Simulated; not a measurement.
NiSb (Breithauptite):

```
Sb Ni
1.0
     3.92800    0.00000    0.00000
    -1.96400    3.40175    0.00000
     0.00000    0.00000    5.12000
Sb Ni
2 2
Direct
  0.66667 0.33333 0.75000
  0.33333 0.66667 0.25000
  0.00000 0.00000 0.50000
  0.00000 0.00000 0.00000
```

Base run:

| Quantity | Value |
| --- | --- |
| Program | unnamed code |
| Functional | LDA |
| Potentials or basis | all-electron LAPW, scalar-relativistic |
| Cutoff | 270 eV |
| Density cutoff | 1078 eV |
| Basis error allowed | 0.002 eV/atom |
| k mesh | 8 × 8 × 5 |
| Occupations | fermi-dirac, width 0.05 eV |
| Spin | collinear spin, ferromagnetic start |
| Starting moments | [0.0, 0.0, 1.0, 1.0] μB |

Its results: pressure -5.5 GPa; net moment 0.00 μB per cell.

After a change of settings the same cell gave: pressure -2.0 GPa; net moment 0.00 μB per cell. Which change was it?
A. functional from LDA to PBEsol
B. functional from LDA to PBE; basis error allowed from 0.002 eV/atom to 0.001 eV/atom
C. functional from LDA to PBE
D. functional from LDA to r2SCAN

A.

PBEsol binds less tightly than LDA, so the same cell stands under more pressure.

Not every run made on this cell is shown here.

Wall-clock times with 4 atoms in the input: PBE single point, 13 s; LDA band structure, 30 s; PBEsol band structure, 31 s; PBE band structure, 31 s; r2SCAN band structure, 46 s. They ran on 4 threads of Arm Neoverse V1 or Intel Xeon 6975P-C (Granite Rapids). Each time covers all that its run computed. The hosts were shared, and the program was a development build.
